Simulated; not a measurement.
MgBr$_{2}$: what symmetry allows forces and stress to be

```yaml
crystal:
  lattice:
    - [3.81000, 0.00000, 0.00000]
    - [-1.90500, 3.29956, 0.00000]
    - [0.00000, 0.00000, 6.26000]
  atoms:
    - { symbol: Mg, position: [0.00000, 0.00000, 0.02396] }
    - { symbol: Br, position: [0.33333, 0.66667, 0.25000] }
    - { symbol: Br, position: [0.66667, 0.33333, 0.75000] }
```

Level of theory: DFT PBE, scalar-relativistic, plane waves, PAW.

Cutoff 420 eV; k points 9×9×4 on the computed 3-atom cell (Γ-centred); Gaussian smearing, width 0.02 eV; no spin polarisation.

This distorted cell has space group P3m1, with 6 operations.

Without a calculation: in which directions can each atom feel a force?

A force must be left unchanged by every operation that keeps its atom in place, so it lies in the space that those operations leave fixed. Atoms that the group maps onto each other feel forces of one size.
```tsv
atom	site symmetry	operations at the site	equivalent to atom	allowed force (Cartesian)
Mg1	3m.	6	1	along (0.00, 0.00, 1.00)
Br2	3m.	6	2	along (0.00, 0.00, 1.00)
Br3	3m.	6	3	along (0.00, 0.00, 1.00)
```

That leaves 3 independent force components of 9, tied by 1 condition that the forces sum to zero, so 2 remain. A relaxation in this cell that keeps the symmetry moves the atoms in these directions alone.

And the stress tensor?

It must be invariant under the point group, which leaves 2 independent components: yz, xz, xy vanish; xx = yy.

Do the computed values obey this?

Yes. Forces (eV/Å):
```
Mg1  0.000  0.000 -1.006
Br2  0.000  0.000  0.206
Br3  0.000  0.000  0.800
```

Stress (GPa, compression positive, xx yy zz yz xz xy): 1.62 1.62 -0.04 0.00 0.00 0.00. The program imposes the same operations on density, forces and stress, so this confirms the analysis and is no independent test of the calculation.

 The cell holds layers, and where no dispersion correction was added their binding is poorly described.

Time and hardware: the PBE single point behind this (3 atoms in its input) took 7.9 s of wall time on one thread (processor not recorded). The command was `dft run input.yaml --threads 1 --pin off --max-ram 1331MiB --backend cpu --events-out ev --progress --plain --runs-dir out`. The program was a development build.
